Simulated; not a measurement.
# AlP with a defect (Sn on a P site): a single-point run

The task is a single point on AlP with a defect (Sn on a P site) that gives the gradients at the nuclei.

The COD entry's cell or inner coordinates are ideal or old and differ from later refinements, so a difference from it is no clean test against experiment.

Program: an electronic-structure code. Level of theory: DFT, PBE, plane-wave PAW, default files, scalar-relativistic. These are calculated values, not measurements.

### 1 Starting point

The structure is cubic, space group F-43m (No. 216). Conventional cell: a = 16.353 Å, b = 16.353 Å, c = 16.353 Å, α = 90.00°, β = 90.00°, γ = 90.00°. Al (site symmetry 3m) is surrounded by 1 Sn at 2.36 Å and 3 P at 2.36 Å. Al (site symmetry 2mm) is surrounded by 4 P at 2.36 Å. Around Al (site symmetry m) lie 4 P at 2.36 Å. Al (site symmetry -43m) is surrounded by 4 P at 2.36 Å. Around Al (site symmetry 3m) lie 4 P at 2.36 Å. Around Sn (site symmetry -43m) lie 4 Al at 2.36 Å. Around P (site symmetry m) lie 4 Al at 2.36 Å. P (site symmetry 3m) has 4 Al at 2.36 Å as nearest neighbours. Only part of the 10 independent sites is listed.

The input asks for a charge of -1 e on the cell.

As a file:

```
CELL_PARAMETERS angstrom
0.00000 8.17650 8.17650
8.17650 0.00000 8.17650
8.17650 8.17650 0.00000
ATOMIC_POSITIONS crystal
Al 0.00000 0.00000 0.00000
Al 0.00000 0.00000 0.33333
Al 0.00000 0.00000 0.66667
Al 0.00000 0.33333 0.00000
Al 0.00000 0.33333 0.33333
Al 0.00000 0.33333 0.66667
Al 0.00000 0.66667 0.00000
Al 0.00000 0.66667 0.33333
Al 0.00000 0.66667 0.66667
Al 0.33333 0.00000 0.00000
Al 0.33333 0.00000 0.33333
Al 0.33333 0.00000 0.66667
Al 0.33333 0.33333 0.00000
Al 0.33333 0.33333 0.33333
Al 0.33333 0.33333 0.66667
Al 0.33333 0.66667 0.00000
Al 0.33333 0.66667 0.33333
Al 0.33333 0.66667 0.66667
Al 0.66667 0.00000 0.00000
Al 0.66667 0.00000 0.33333
Al 0.66667 0.00000 0.66667
Al 0.66667 0.33333 0.00000
Al 0.66667 0.33333 0.33333
Al 0.66667 0.33333 0.66667
Al 0.66667 0.66667 0.00000
Al 0.66667 0.66667 0.33333
Al 0.66667 0.66667 0.66667
Sn 0.08333 0.08333 0.08333
P 0.08333 0.08333 0.41667
P 0.08333 0.08333 0.75000
P 0.08333 0.41667 0.08333
P 0.08333 0.41667 0.41667
P 0.08333 0.41667 0.75000
P 0.08333 0.75000 0.08333
P 0.08333 0.75000 0.41667
P 0.08333 0.75000 0.75000
P 0.41667 0.08333 0.08333
P 0.41667 0.08333 0.41667
P 0.41667 0.08333 0.75000
P 0.41667 0.41667 0.08333
P 0.41667 0.41667 0.41667
P 0.41667 0.41667 0.75000
P 0.41667 0.75000 0.08333
P 0.41667 0.75000 0.41667
P 0.41667 0.75000 0.75000
P 0.75000 0.08333 0.08333
P 0.75000 0.08333 0.41667
P 0.75000 0.08333 0.75000
P 0.75000 0.41667 0.08333
P 0.75000 0.41667 0.41667
P 0.75000 0.41667 0.75000
P 0.75000 0.75000 0.08333
P 0.75000 0.75000 0.41667
P 0.75000 0.75000 0.75000
```

### 2 Input and run

input.yaml reads:

```yaml
crystal:
  lattice:
    - [0.0, 8.1765, 8.1765]
    - [8.1765, 0.0, 8.1765]
    - [8.1765, 8.1765, 0.0]
  atoms:
    - { symbol: Al, position: [0.0, 0.0, 0.0] }
    - { symbol: Al, position: [0.0, 0.0, 0.3333333333] }
    - { symbol: Al, position: [0.0, 0.0, 0.6666666667] }
    - { symbol: Al, position: [0.0, 0.3333333333, 0.0] }
    - { symbol: Al, position: [0.0, 0.3333333333, 0.3333333333] }
    - { symbol: Al, position: [0.0, 0.3333333333, 0.6666666667] }
    - { symbol: Al, position: [0.0, 0.6666666667, 0.0] }
    - { symbol: Al, position: [0.0, 0.6666666667, 0.3333333333] }
    - { symbol: Al, position: [0.0, 0.6666666667, 0.6666666667] }
    - { symbol: Al, position: [0.3333333333, 0.0, 0.0] }
    - { symbol: Al, position: [0.3333333333, 0.0, 0.3333333333] }
    - { symbol: Al, position: [0.3333333333, 0.0, 0.6666666667] }
    - { symbol: Al, position: [0.3333333333, 0.3333333333, 0.0] }
    - { symbol: Al, position: [0.3333333333, 0.3333333333, 0.3333333333] }
    - { symbol: Al, position: [0.3333333333, 0.3333333333, 0.6666666667] }
    - { symbol: Al, position: [0.3333333333, 0.6666666667, 0.0] }
    - { symbol: Al, position: [0.3333333333, 0.6666666667, 0.3333333333] }
    - { symbol: Al, position: [0.3333333333, 0.6666666667, 0.6666666667] }
    - { symbol: Al, position: [0.6666666667, 0.0, 0.0] }
    - { symbol: Al, position: [0.6666666667, 0.0, 0.3333333333] }
    - { symbol: Al, position: [0.6666666667, 0.0, 0.6666666667] }
    - { symbol: Al, position: [0.6666666667, 0.3333333333, 0.0] }
    - { symbol: Al, position: [0.6666666667, 0.3333333333, 0.3333333333] }
    - { symbol: Al, position: [0.6666666667, 0.3333333333, 0.6666666667] }
    - { symbol: Al, position: [0.6666666667, 0.6666666667, 0.0] }
    - { symbol: Al, position: [0.6666666667, 0.6666666667, 0.3333333333] }
    - { symbol: Al, position: [0.6666666667, 0.6666666667, 0.6666666667] }
    - { symbol: Sn, position: [0.0833333333, 0.0833333333, 0.0833333333] }
    - { symbol: P, position: [0.0833333333, 0.0833333333, 0.4166666667] }
    - { symbol: P, position: [0.0833333333, 0.0833333333, 0.75] }
    - { symbol: P, position: [0.0833333333, 0.4166666667, 0.0833333333] }
    - { symbol: P, position: [0.0833333333, 0.4166666667, 0.4166666667] }
    - { symbol: P, position: [0.0833333333, 0.4166666667, 0.75] }
    - { symbol: P, position: [0.0833333333, 0.75, 0.0833333333] }
    - { symbol: P, position: [0.0833333333, 0.75, 0.4166666667] }
    - { symbol: P, position: [0.0833333333, 0.75, 0.75] }
    - { symbol: P, position: [0.4166666667, 0.0833333333, 0.0833333333] }
    - { symbol: P, position: [0.4166666667, 0.0833333333, 0.4166666667] }
    - { symbol: P, position: [0.4166666667, 0.0833333333, 0.75] }
    - { symbol: P, position: [0.4166666667, 0.4166666667, 0.0833333333] }
    - { symbol: P, position: [0.4166666667, 0.4166666667, 0.4166666667] }
    - { symbol: P, position: [0.4166666667, 0.4166666667, 0.75] }
    - { symbol: P, position: [0.4166666667, 0.75, 0.0833333333] }
    - { symbol: P, position: [0.4166666667, 0.75, 0.4166666667] }
    - { symbol: P, position: [0.4166666667, 0.75, 0.75] }
    - { symbol: P, position: [0.75, 0.0833333333, 0.0833333333] }
    - { symbol: P, position: [0.75, 0.0833333333, 0.4166666667] }
    - { symbol: P, position: [0.75, 0.0833333333, 0.75] }
    - { symbol: P, position: [0.75, 0.4166666667, 0.0833333333] }
    - { symbol: P, position: [0.75, 0.4166666667, 0.4166666667] }
    - { symbol: P, position: [0.75, 0.4166666667, 0.75] }
    - { symbol: P, position: [0.75, 0.75, 0.0833333333] }
    - { symbol: P, position: [0.75, 0.75, 0.4166666667] }
    - { symbol: P, position: [0.75, 0.75, 0.75] }
total_charge: -1
kpoints:
  mp_grid: { grid: [2, 2, 2] }
scf:
  occupations: { method: fermi_dirac, width: 0.01 }
  max_iter: 100
hamiltonian:
  xc: pbe
  pseudopotentials: { kind: paw }
output:
  forces: true
  stress: true
  populations: true
  efg:
    quadrupole_moments_barn: { Al: 0.1466, Sn: -0.132 }
    contact_densities: true
magnetization:
  spin_polarized: true
  initial_magnetization: 7
```

Started as:

```sh
$ dft run input.yaml --threads 1 --pin off --max-ram 3072MiB --backend cpu --events-out ev --progress --plain --runs-dir out
```

Log:

```text
Warning: RAYON_NUM_THREADS=1 ignored (pool sized by the plan → 1); use --threads N
Sn: output.efg is read without spin–orbit coupling, which moves field gradients at and beside such atoms by some per cent and up to a factor of two; PAW files take it under magnetization.noncollinear and magnetization.spin_orbit
Engine: dft, aarch64-unknown-linux-gnu
Pseudopotentials: kind: paw
Pseudopotential: Al, paw, valence charge 3, recommended cutoff 420 eV (normal), Al.paw
Pseudopotential: Sn, paw, valence charge 14, recommended cutoff 420 eV (normal), Sn.paw
Pseudopotential: P, paw, valence charge 5, recommended cutoff 420 eV (normal), P.paw
Functional definition: PBE
  parameter kappa = 0.804
  parameter beta = 0.06672455060314922
  exchange = pbe_x(kappa = kappa, mu = beta*pi^2/3)
  correlation = pbe_c(beta = beta)
Crystal: 54 atoms, lattice volume = 1093.282 Å³
Basis set: ecut = 420 eV, 21331 PW (Γ), exchange–correlation on 160×160×160 points (8 copies of the dense FFT grid, shifted against one another)
Bands: 171, of which v1, the nominal top of the filled ones, is band 113 counted from 1 (112 counted from 0)
Symmetry: 24 space group operations
Space group: F-43m (ITA 216), of the structure as read, at distance tolerance 1.0e-4 Å
Magnetic group: BNS 216.74 (UNI 1576), of the structure as read, at distance tolerance 1.0e-4 Å
k-points: 3 of 8
Non-local potential: Al, projectors of the file, l = 0: 2, l = 1: 2, l = 2: 1
Non-local potential: Sn, projectors of the file, l = 0: 2, l = 1: 2, l = 2: 2, l = 3: 2
Non-local potential: P, projectors of the file, l = 0: 2, l = 1: 2, l = 2: 2
PAW form: soft (Blöchl's): semilocal exchange-correlation on the pseudo side does not see the compensation charge
PAW one-centre angular grid: Al, 110 points (default); XC on 64 Gauss nodes
PAW one-centre angular grid: Sn, 590 points (default); XC on 64 Gauss nodes
PAW one-centre angular grid: P, 110 points (default); XC on 64 Gauss nodes
Initial density: superposition of atomic densities (chi_scale 0.1, normalization cell)
Starting moments: Σ|m| = 7 μB on 54 of 54 sites
Initial wavefunctions: pseudopotential atomic-orbital guess
Functional: x = pbe(κ = 0.804, μ = 0.2195149727645171), c = pbe(β = 0.06672455060314922)
SCF iter   1: F=—  HF=-40207.717179 eV  |F-HF|=—  |Δ(HF+E_count)|=         —  Δρ=2.21e-2 (↑2.20e-2 ↓2.21e-2)  dr2=2.78e1  dr2_m=6.97e-2  M=7.000 μB ∫|m|=7.000 μB  β_m=1.00  ethr=3.10e-3  ⟨swp⟩=9.2  Hψ=5694  notcnv=0  defer=86
preconditioner: auto → Resta (q_TF=auto, 2.098 Å⁻¹)  ε∞=4.5  [insulator: Δε(μ)=0.045 eV  Ē_g=8.783 eV  σ=0.010 eV  W_gap=0.80  n_scr=168 (ndim 8)  ℏωp=16.5 eV  f_vac=0.000  D(μ)=24.41/eV (n_scr^D=168)  ε∞_Penn≈4.5]
spin=Collinear: Resta preconditioning applied to the charge; magnetization (m = ρ↑ − ρ↓) channel mixes plain (no charge-response kernel on spin).
SCF iter   2: F=—  HF=-40211.849204 eV  |F-HF|=—  |Δ(HF+E_count)|=         —  Δρ=1.89e-2 (↑1.66e-2 ↓1.89e-2)  dr2=1.74e1  dr2_m=1.58e-1  M=0.000 μB ∫|m|=0.439 μB  β_m=0.30  ethr=3.10e-3  ⟨swp⟩=3.0  Hψ=1887  notcnv=0  defer=229
Mixer restart at iter 2: flushing history
[... 7 lines left out ...]
spin-set hold released at iteration 8 (site moments contracting): the magnetisation degrees of freedom join the quasi-Newton model from the next iteration; the mixer history was flushed
[... 3 lines left out ...]
SCF iter  12: F=—  HF=-40207.743022 eV  |F-HF|=—  |Δ(HF+E_count)|=   1.77e-6  Δρ=1.64e-6 (↑1.64e-6 ↓1.20e-6)  dr2=1.42e-7  dr2_m=6.47e-9  M=0.000 μB ∫|m|=0.001 μB  β_m=0.88  ethr=3.31e-10  ⟨swp⟩=2.8  Hψ=1639  notcnv=0  defer=309
SCF iter  13: F=—  HF=-40207.743023 eV  |F-HF|=—  |Δ(HF+E_count)|=   5.55e-8  Δρ=5.17e-7 (↑3.08e-7 ↓5.17e-7)  dr2=8.31e-9  dr2_m=6.95e-10  M=0.000 μB ∫|m|=0.000 μB  β_m=0.94  ethr=4.42e-11  ⟨swp⟩=16.7  Hψ=7249  notcnv=0
SCF iter  14: F=-40207.743023 eV  HF=-40207.743023 eV  |F-HF|=8.00e-11  |Δ(HF+E_count)|=   1.17e-8  Δρ=1.29e-7 (↑1.23e-7 ↓1.29e-7)  dr2=5.98e-10  dr2_m=4.98e-11  M=0.000 μB ∫|m|=0.000 μB  ethr=3.68e-12  ⟨swp⟩=3.0  Hψ=2253  notcnv=0
[... 174 lines left out ...]
  atom  43  P  V_zz =    -1.133092   η = 0.2316   by run symmetry: allowed
            electrostatic potential = -1493.804408 V   contact ρ = 16017.193705 e/Å³   contact ρ_s (e/Å³): all electrons -0.000002, valence -0.000002
  atom  44  P  V_zz =    +0.102291   η = 0.1606   by run symmetry: allowed
            electrostatic potential = -1493.589274 V   contact ρ = 16017.096991 e/Å³   contact ρ_s (e/Å³): all electrons -0.000002, valence -0.000002
  atom  45  P  V_zz =    +0.102291   η = 0.1606   by run symmetry: allowed
            electrostatic potential = -1493.589274 V   contact ρ = 16017.096991 e/Å³   contact ρ_s (e/Å³): all electrons -0.000002, valence -0.000002
  atom  46  P  V_zz =    -1.133092   η = 0.2316   by run symmetry: allowed
            electrostatic potential = -1493.804408 V   contact ρ = 16017.193705 e/Å³   contact ρ_s (e/Å³): all electrons -0.000002, valence -0.000002
  atom  47  P  V_zz =    -1.133092   η = 0.2316   by run symmetry: allowed
            electrostatic potential = -1493.804408 V   contact ρ = 16017.193705 e/Å³   contact ρ_s (e/Å³): all electrons -0.000002, valence -0.000002
  atom  48  P  V_zz =    +0.272259   η = 0.0000   by run symmetry: allowed
            electrostatic potential = -1493.635500 V   contact ρ = 16017.098141 e/Å³   contact ρ_s (e/Å³): all electrons -0.000001, valence -0.000001
  atom  49  P  V_zz =    -1.133092   η = 0.2316   by run symmetry: allowed
            electrostatic potential = -1493.804408 V   contact ρ = 16017.193705 e/Å³   contact ρ_s (e/Å³): all electrons -0.000002, valence -0.000002
  atom  50  P  V_zz =    +0.102291   η = 0.1606   by run symmetry: allowed
            electrostatic potential = -1493.589274 V   contact ρ = 16017.096991 e/Å³   contact ρ_s (e/Å³): all electrons -0.000002, valence -0.000002
  atom  51  P  V_zz =    +0.102291   η = 0.1606   by run symmetry: allowed
            electrostatic potential = -1493.589274 V   contact ρ = 16017.096991 e/Å³   contact ρ_s (e/Å³): all electrons -0.000002, valence -0.000002
  atom  52  P  V_zz =    +0.272259   η = 0.0000   by run symmetry: allowed
            electrostatic potential = -1493.635500 V   contact ρ = 16017.098141 e/Å³   contact ρ_s (e/Å³): all electrons -0.000001, valence -0.000001
  atom  53  P  V_zz =    +0.102291   η = 0.1606   by run symmetry: allowed
            electrostatic potential = -1493.589274 V   contact ρ = 16017.096991 e/Å³   contact ρ_s (e/Å³): all electrons -0.000002, valence -0.000002
  atom  54  P  V_zz =    +0.272259   η = 0.0000   by run symmetry: allowed
            electrostatic potential = -1493.635500 V   contact ρ = 16017.098141 e/Å³   contact ρ_s (e/Å³): all electrons -0.000001, valence -0.000001
--- Band table (eV; the first three rows and the last of 6) ---
[... 4 lines left out ...]
--- Löwdin populations: 54 sites ---
  site symbol       q [e]    m [muB]
     0     Al      2.7054     0.0000
     1     Al      2.7054     0.0000
     2     Al      2.6202    -0.0000
     3     Al      2.7054     0.0000
     4     Al      2.6074    -0.0000
     5     Al      2.6074    -0.0000
     6     Al      2.6202    -0.0000
     7     Al      2.6074    -0.0000
     8     Al      2.6202    -0.0000
     9     Al      2.7054     0.0000
    10     Al      2.6074    -0.0000
    11     Al      2.6074    -0.0000
    12     Al      2.6074    -0.0000
    13     Al      2.6050    -0.0000
    14     Al      2.6074    -0.0000
    15     Al      2.6074    -0.0000
    16     Al      2.6074    -0.0000
    17     Al      2.6092    -0.0000
    18     Al      2.6202    -0.0000
    19     Al      2.6074    -0.0000
    20     Al      2.6202    -0.0000
    21     Al      2.6074    -0.0000
    22     Al      2.6074    -0.0000
    23     Al      2.6092    -0.0000
    24     Al      2.6202    -0.0000
    25     Al      2.6092    -0.0000
    26     Al      2.6092    -0.0000
    27     Sn     14.3514    -0.0000
    28      P      5.3490     0.0000
    29      P      5.3490     0.0000
    30      P      5.3490     0.0000
    31      P      5.3517     0.0000
    32      P      5.3490     0.0000
    33      P      5.3490     0.0000
    34      P      5.3490     0.0000
    35      P      5.3528     0.0000
    36      P      5.3490     0.0000
    37      P      5.3517     0.0000
    38      P      5.3490     0.0000
    39      P      5.3517     0.0000
    40      P      5.3517     0.0000
    41      P      5.3526     0.0000
    42      P      5.3490     0.0000
    43      P      5.3526     0.0000
    44      P      5.3526     0.0000
    45      P      5.3490     0.0000
    46      P      5.3490     0.0000
    47      P      5.3528     0.0000
    48      P      5.3490     0.0000
    49      P      5.3526     0.0000
    50      P      5.3526     0.0000
    51      P      5.3528     0.0000
    52      P      5.3526     0.0000
    53      P      5.3528     0.0000
  spilling = 0.007315 (of n_electrons = 226.000000)
```

It took 3.2 min on 1 thread of Arm Neoverse V1, shared host; peak memory 2 GiB.

### 3 Can this be trusted?

The run converged and reported no error, with warnings (gradients without spin orbit, seeded moment not kept). It gives a largest force of 2.1 eV/Å, which is large; a structure far from rest gives such values too, whatever the setting.

The suspect setting: magnetization.spin_polarized is true; magnetization.initial_magnetization is 7. The risk: unrealistic starting moment. The run ends with a total moment of 0.00 μB. It still converged here, which does not make the setting sound.

To check: delete magnetization.spin_polarized and magnetization.initial_magnetization (the default then holds).

### 4 Second run, to compare

Besides the cure, the input differs in scf.max_iter.

Edit input.yaml of step 2 so:

```diff
@@ -65,3 +65,2 @@
   occupations: { method: fermi_dirac, width: 0.01 }
-  max_iter: 100
 hamiltonian:
@@ -76,4 +75 @@
     contact_densities: true
-magnetization:
-  spin_polarized: true
-  initial_magnetization: 7
```

Started as:

```sh
$ dft run input.yaml --threads 1 --pin off --max-ram 3072MiB --backend cpu --events-out ev --progress --plain --runs-dir out
```

From the output:

```text
[...]
Basis set: ecut = 420 eV, 21331 PW (Γ), exchange–correlation on 160×160×160 points (8 copies of the dense FFT grid, shifted against one another)
[...]
k-points: 3 of 8
[...]
SCF iter   1: F=—  HF=-40207.793292 eV  |F-HF|=—  |Δ(HF+E_count)|=         —  Δρ=2.83e-3  dr2=1.62e-1  ethr=1.77e-3  ⟨swp⟩=8.3  Hψ=2758  notcnv=0  defer=42
preconditioner: auto → Resta (q_TF=auto, 2.098 Å⁻¹)  ε∞=4.8  [insulator: Δε(μ)=0.975 eV  Ē_g=8.467 eV  σ=0.010 eV  W_gap=1.00  n_scr=168 (ndim 8)  ℏωp=16.5 eV  f_vac=0.000  D(μ)=0.00/eV (n_scr^D=0)  ε∞_Penn≈4.8]
SCF iter   2: F=—  HF=-40207.750118 eV  |F-HF|=—  |Δ(HF+E_count)|=   4.32e-2  Δρ=1.11e-3  dr2=2.86e-2  ethr=7.16e-5  ⟨swp⟩=2.3  Hψ=940  notcnv=0  defer=144
[...]
SCF iter   6: F=—  HF=-40207.743022 eV  |F-HF|=—  |Δ(HF+E_count)|=   2.69e-6  Δρ=4.46e-6  dr2=3.72e-7  ethr=3.42e-9  ⟨swp⟩=2.0  Hψ=696  notcnv=0  defer=144
SCF iter   7: F=-40207.743023 eV  HF=-40207.743023 eV  |F-HF|=3.07e-9  |Δ(HF+E_count)|=   2.65e-7  Δρ=1.22e-6  dr2=3.07e-8  ethr=4.42e-11  ⟨swp⟩=18.0  Hψ=3494  notcnv=0
[...]
SCF converged after 7 iterations
Free energy (F): -40207.743023 eV
[...]
E sigma→0 (E₀):  -40207.743023 eV
Fermi energy:    6.337351 eV
[...]
  P = ⅓ Tr σ = 4.0468 GPa (40.468 kbar)
[...]
```

Wall time 83 s (1 thread of Arm Neoverse V1, shared host); peak memory 1.6 GiB.

Site by site (atoms counted from 1):

| site | atoms | distance from the defect (Å) | V_zz (10²¹ V/m²) | η | C_Q (MHz) |
| --- | --- | --- | --- | --- | --- |
| Sn | 28 | 0.00 | 0.00 | – | – |
| Al1 | 1, 2, 4, 10 | 2.36 | -2.79 | 0.00 | -9.89 (²⁷Al) |
| P29 | 29, 30, 31, 33, … | 3.85 | -1.13 | 0.23 | – |
| Al5 | 5, 6, 8, 11, … | 4.52 | 0.14 | 0.88 | 0.496 (²⁷Al) |
| P42 | 42, 44, 45, 50, … | 5.45 | 0.10 | 0.16 | – |
| Al3 | 3, 7, 9, 19, … | 5.94 | 0.26 | 0.03 | 0.910 (²⁷Al) |
| P36 | 36, 48, 52, 54 | 6.68 | 0.27 | 0.00 | – |
| P32 | 32, 38, 40, 41 | 6.68 | 0.23 | 0.00 | – |
| Al18 | 18, 24, 26, 27 | 7.08 | -0.031 | 0.00 | -0.109 (²⁷Al) |
| Al14 | 14 | 7.08 | 0.00 | – | 0 (²⁷Al) |

C_Q = eQV_zz/h, which is 24.18 MHz for Q = 1 b and V_zz = 10²¹ V/m²; η = (V_xx − V_yy)/V_zz. Q values from Pyykkö, Mol. Phys. 116, 1328 (2018). A dash under C_Q marks elements without a common quadrupolar isotope.

| run | ending | energy change | pressure (GPa) | gap (eV) | force (eV/Å) | cycles | time |
| --- | --- | --- | --- | --- | --- | --- | --- |
| first try | converged | 0.0 meV/atom | 4.0 | 0.93 | 2.06 | 14 | 3.2 min |
| second try | converged | 0 | 4.0 | 0.93 | 2.06 | 7 | 83 s |

### 5 Outcome

| quantity | value |
| --- | --- |
| first try | converged, 14 SCF cycles |
| setting under test | spin_polarized true, initial_magnetization 7 |
| second try | converged, 7 SCF cycles |
| energy (zero set by the potentials) | -40207.7430 eV |
| pressure | 4.05 GPa |
| gap on the mesh | 0.93 eV |
| largest force | 2.060 eV/Å |
| largest V_zz in size | 2.79 × 10²¹ V/m² at Al1 |

Both runs end at the same energy: the doubtful setting did not spoil the result here, but it cost 14 cycles against 7. The largest force in the second run is 2.060 eV/Å, so the atoms are not at their relaxed places.

The gaps are Kohn-Sham values of a semilocal functional, not quasiparticle or optical gaps. Such gaps usually fall short of the measured ones.
